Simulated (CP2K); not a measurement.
# NbTe2 under changes of volume

One of the cells (28.563 Å³/atom); the others are scaled copies at fixed shape and fractional positions:

```
Te Nb
1.0
     3.72046    0.00000    0.00000
    -1.86023    3.22202    0.00000
     0.00000    0.00000    7.14827
Te Nb
2 1
Direct
  0.33333 0.66667 0.25437
  0.66667 0.33333 0.74563
  0.00000 0.00000 0.00000
```

Measurements of this composition are mostly on another form, of space group No. 12.

| Item | Value |
| --- | --- |
| Program | CP2K 2026.2 |
| Functional | PBEsol |
| Potentials or basis | POTENTIAL_UZH Te GTH-PBE-q6, Nb GTH-PBE-q13; TZVP-MOLOPT-PBE-GTH basis |
| Density cutoff | 6123 eV |
| k mesh | 8 × 8 × 4 |
| Occupations | fermi-dirac, width 0.05 eV |
| Spin | no spin polarisation |

```tsv
volume (Å³/atom)	energy over the lowest point (meV/atom)	pressure (GPa)	largest force (eV/Å)
26.849	14.29	4.0	0.979
27.421	3.77	2.0	0.691
27.992	0.00	0.2	0.423
28.563	2.26	-1.4	0.174
29.134	9.92	-2.8	0.057
29.706	22.43	-4.1	0.271
30.277	?	?	?
```

Task: What does the run at 30.277 Å³/atom give?

Result: Energy over the lowest point 39.28 meV/atom; pressure -5.2 GPa; largest force 0.471 eV/Å.

Worked out: A Birch-Murnaghan fit of order 3 (a polynomial in V^(-2/3)) to the other rows has its minimum at 28.05 Å³/atom with B0 = V·E''(V) = 82 GPa and B' = 4.4 at fixed shape and positions, which overstates the stiffness. It gives 39.25 meV/atom at 30.277 Å³/atom, against the run's 39.28, and -dE/dV = -5.3 GPa, against -5.2.

Energies are extrapolated to zero smearing.

Caveats: with these potentials and basis sets, volumes of gold and of layered tellurides can stand 1.5 % and more from those of plane-wave programs; the potentials were made for another functional, which shifts forces and pressure; this functional lacks dispersion, which binds the layers, so the pressure and a relaxed spacing across them are unreliable; the basis of atomic orbitals isn't converged, which shifts pressures, moduli and gaps.

Cost: 7 timed runs behind this (PBEsol single point; inputs of 3 atoms) took 34 to 46 s of wall time each (median 36 s), on one thread of Arm Neoverse N1. Launch command: `OMP_NUM_THREADS=1 cp2k.psmp -i nbte2_eos.inp -o nbte2_eos.out`. The hosts were shared, so the times are rough.
